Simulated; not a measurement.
Runs of the program on TiPd. The structure is cubic, space group Pm-3m (No. 221). The conventional cell has a = 3.180 Å, b = 3.180 Å, c = 3.180 Å, α = 90.00°, β = 90.00°, γ = 90.00°. Around Pd (site symmetry m-3m) lie 8 Ti at 2.75 Å. Around Ti (site symmetry m-3m) lie 8 Pd at 2.75 Å.

```tsv
task	level	cell	k mesh	cutoff (eV)	pressure (GPa)	relaxed volume (Å³/atom)
band structure	PBEsol	as given	8 × 8 × 8	253	-6.9	-
elastic constants	PBEsol	as given	6 × 6 × 6	269	-7.3	-
relaxation of cell and atoms	RPBE+D3(BJ)	relaxed	8 × 8 × 8	-	0.0	(a)
relaxation of cell and atoms	revPBE	relaxed	8 × 8 × 8	-	0.0	16.32
```

Alike in all rows: potentials or basis all-electron LAPW, scalar-relativistic; no spin polarisation; smearing fermi-dirac 0.05 eV; basis error allowed 0.001 eV/atom.

Question: Fill in the values left out.

Answer: (a) 13.05.

Caveats: the k mesh is thin for a metal, which can move the energy by tens of meV per atom (some runs); a metal's response needs a denser mesh (some runs); the cell is more than 3 GPa from zero pressure, which shifts response properties (some runs); the elastic tensor has a negative eigenvalue, so either the cell is unstable as it stands or the mesh is too thin (some runs); the volume moved by over 15 % (some runs); the volume moved by -19 % from the deposited cell, more than functionals usually miss (some runs).

Runs at the PBE level aren't shown here.

Wall time of the runs with 2 atoms in the input: PBEsol band structure, 13 s; revPBE cell relaxation, 28 s; RPBE+D3(BJ) cell relaxation, 36 s; PBEsol elastic-constant run, 54 s. They ran on one thread of Arm Neoverse V2. Each time covers all that its run computed. The hosts were shared with other jobs. The program was a development build.
